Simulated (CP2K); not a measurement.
Input of a CP2K 2026.2 run:

Contents of mo_vcrelax.inp:

```
&GLOBAL
  PROJECT mo_vcrelax
  RUN_TYPE CELL_OPT
  PRINT_LEVEL LOW
&END GLOBAL
&FORCE_EVAL
  METHOD QS
  STRESS_TENSOR ANALYTICAL
  &DFT
    BASIS_SET_FILE_NAME BASIS_MOLOPT_UZH
    POTENTIAL_FILE_NAME POTENTIAL_UZH
    &MGRID
      CUTOFF 675
      REL_CUTOFF 60
      NGRIDS 4
    &END MGRID
    &QS
      METHOD GPW
      EPS_DEFAULT 1.0E-9
      EXTRAPOLATION USE_PREV_P
    &END QS
    &KPOINTS
      SCHEME MONKHORST-PACK 9 9 9
      GAMMA_CENTERED T
    &END KPOINTS
    &SCF
      SCF_GUESS ATOMIC
      EPS_SCF 1.0E-6
      MAX_SCF 100
      ADDED_MOS 11
      CHOLESKY OFF
      EPS_EIGVAL 1.0E-7
      &DIAGONALIZATION ON
        ALGORITHM STANDARD
      &END DIAGONALIZATION
      &MIXING ON
        METHOD BROYDEN_MIXING
        ALPHA 0.4
        BETA 1.5
        NBUFFER 8
      &END MIXING
      &SMEAR ON
        METHOD FERMI_DIRAC
        ELECTRONIC_TEMPERATURE [K] 580.226
      &END SMEAR
    &END SCF
    &XC
      &XC_FUNCTIONAL
        &GGA_X_PBE_SOL
        &END GGA_X_PBE_SOL
        &GGA_C_PBE_SOL
        &END GGA_C_PBE_SOL
      &END XC_FUNCTIONAL
    &END XC
    &PRINT
      &KPOINTS ON
      &END KPOINTS
      &MULLIKEN ON
        &EACH
          CELL_OPT 0
        &END EACH
        ADD_LAST NUMERIC
      &END MULLIKEN
      &MO ON
        ENERGIES T
        OCCUPATION_NUMBERS T
        &EACH
          QS_SCF 0
          CELL_OPT 0
        &END EACH
        ADD_LAST NUMERIC
      &END MO
      &LOWDIN ON
        &EACH
          CELL_OPT 0
        &END EACH
        ADD_LAST NUMERIC
      &END LOWDIN
      &HIRSHFELD ON
        SHAPE_FUNCTION DENSITY
        &EACH
          CELL_OPT 0
        &END EACH
        ADD_LAST NUMERIC
      &END HIRSHFELD
    &END PRINT
  &END DFT
  &SUBSYS
    &CELL
      ABC 2.7432376088 2.7432376088 2.7432376088
      ALPHA_BETA_GAMMA 109.4712206338 109.4712206349 109.4712206350
      PERIODIC XYZ
    &END CELL
    &COORD
      SCALED
      Mo  0.0000000000 0.0000000000 0.0000000000
    &END COORD
    &KIND Mo
      BASIS_SET TZVP-MOLOPT-PBE-GTH-q14
      POTENTIAL GTH-PBE-q14
    &END KIND
    &PRINT
      &ATOMIC_COORDINATES ON
      &END ATOMIC_COORDINATES
      &CELL ON
      &END CELL
    &END PRINT
  &END SUBSYS
  &PRINT
    &FORCES ON
    &END FORCES
    &STRESS_TENSOR ON
    &END STRESS_TENSOR
  &END PRINT
&END FORCE_EVAL
&MOTION
  &CELL_OPT
    OPTIMIZER BFGS
    MAX_ITER 40
    MAX_FORCE [eV*angstrom^-1] 0.02
    RMS_FORCE [eV*angstrom^-1] 0.02
    MAX_DR 1.0E-2
    RMS_DR 1.0E-2
    EXTERNAL_PRESSURE [bar] 0.0
    PRESSURE_TOLERANCE [bar] 500
    KEEP_SPACE_GROUP T
  &END CELL_OPT
  &PRINT
    &TRAJECTORY ON
    &END TRAJECTORY
    &CELL ON
    &END CELL
    &FORCES ON
    &END FORCES
    &STRESS ON
    &END STRESS
    &RESTART OFF
    &END RESTART
    &RESTART_HISTORY OFF
    &END RESTART_HISTORY
  &END PRINT
&END MOTION
```

Potentials or basis: POTENTIAL_UZH Mo GTH-PBE-q14; TZVP-MOLOPT-PBE-GTH basis.

Launch:

```sh
$ OMP_NUM_THREADS=1 cp2k.psmp -i mo_vcrelax.inp -o mo_vcrelax.out
```

Problem. Predict the relaxed volume.

Solution. 15.47 Å³/atom.

Problem. Estimate the space group after relaxing (to 0.05 Å).

Solution. Im-3m (No. 229).

Problem. Estimate the relaxed cell.

Solution. a = 2.723 Å, b = 2.723 Å, c = 2.723 Å, α = 109.54°, β = 109.62°, γ = 109.62°.

Problem. Predict the band gap on the k mesh.

Solution. None (metal or under the smearing width).

Step by step:
```
step  energy change (eV)  largest force (eV/Å)  volume (Å³)
   1              0.0000                0.0000        15.89
   2             -0.0023                0.0000        15.84
   3             -0.0092                0.0000        15.46
   4             -0.0092                0.0000        15.47
   5             -0.0092                0.0000        15.47
```

Caveat: the potentials were made for another functional, which shifts forces and pressure; the basis of atomic orbitals isn't converged, which shifts pressures, moduli and gaps; the run breaks the cell's symmetry a little.

The PBEsol cell relaxation behind this took 4.1 min (wall time) on one thread of Arm Neoverse V2. The host was shared with other jobs.
